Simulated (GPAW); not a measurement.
Runs of GPAW 26.7.0 on Fe. Symmetry: Im-3m, No. 229, cubic system. Conventional cell: a = 2.886 Å, b = 2.886 Å, c = 2.886 Å, α = 90.00°, β = 90.00°, γ = 90.00°. Around Fe (site symmetry m-3m) lie 8 Fe at 2.50 Å. 

```tsv
task	level	potentials or basis	U	cell	k mesh	cutoff (eV)	maxiter	ranks	optimizer	fmax	max steps	grid spacing	mesh quality	gap on the mesh (eV)	pressure (GPa)	moment (μB)
single point	HSE06	GPAW PAW data sets (gpaw-data 1.2.1), pw	-	as given	6 × 6 × 6	500	60	4	-	-	-	-	coarse	none	-	(a)
relaxation of cell and atoms	PBEsol	PAW data sets generated in the run's folder for this functional, pw	-	relaxed to 5 GPa	13 × 13 × 13	600	150	-	BFGS	0.02 eV/Å	60	-	not flagged	none	4.8	2.04
band structure	LDA+U	the program's PAW data sets (release 1.2.1) made for this functional, pw	Fe d U = 5.3 eV	as given	10 × 10 × 10	600	150	-	-	-	-	-	not flagged	-	9.3	3.16
band structure	vdW-DF	GPAW PAW data sets (gpaw-data 1.2.1), pw	-	as given	10 × 10 × 10	600	150	-	-	-	-	-	not flagged	-	-	(b)
relaxation of cell and atoms	PBEsol	PAW data sets generated in the run's folder for this functional, pw	-	relaxed	13 × 13 × 13	600	150	-	BFGS	0.02 eV/Å	60	-	not flagged	none	-0.2	2.07
relaxation of cell and atoms	PBEsol	PAW data sets generated in the run's folder for this functional, pw	-	relaxed to 30 GPa	13 × 13 × 13	600	150	-	BFGS	0.02 eV/Å	60	-	not flagged	none	29.9	1.97
```

Alike in all rows: spin collinear, ferromagnetic start; smearing fermi-dirac 0.05 eV.

Task: Estimate the missing entries.

Result: (a) 2.73; (b) 2.17.

Caveats: some runs use coarse meshes; each step starts from the last one's moments, so a moment once lost doesn't come back (some runs); the real-space grid changes only in steps as the cell moves (some runs); the PAW data sets were made with another functional, which shifts forces and pressure a little (some runs); the U is typed as a test and isn't derived for this compound (some runs).

A gap of «none» marks a metal or a gap under the smearing width.

Wall times: vdW-DF band structure, 17 s on one thread; LDA+U band structure, 20 s on one thread; PBEsol cell relaxation (3 runs), 80 to 82 s each on one thread; HSE06 single point, 21 min on 4 MPI ranks. They ran on Arm Neoverse V1 or Arm Neoverse V2. The times give a sense of scale, and aren't a controlled comparison. The hosts were shared with other jobs, which can slow a run.
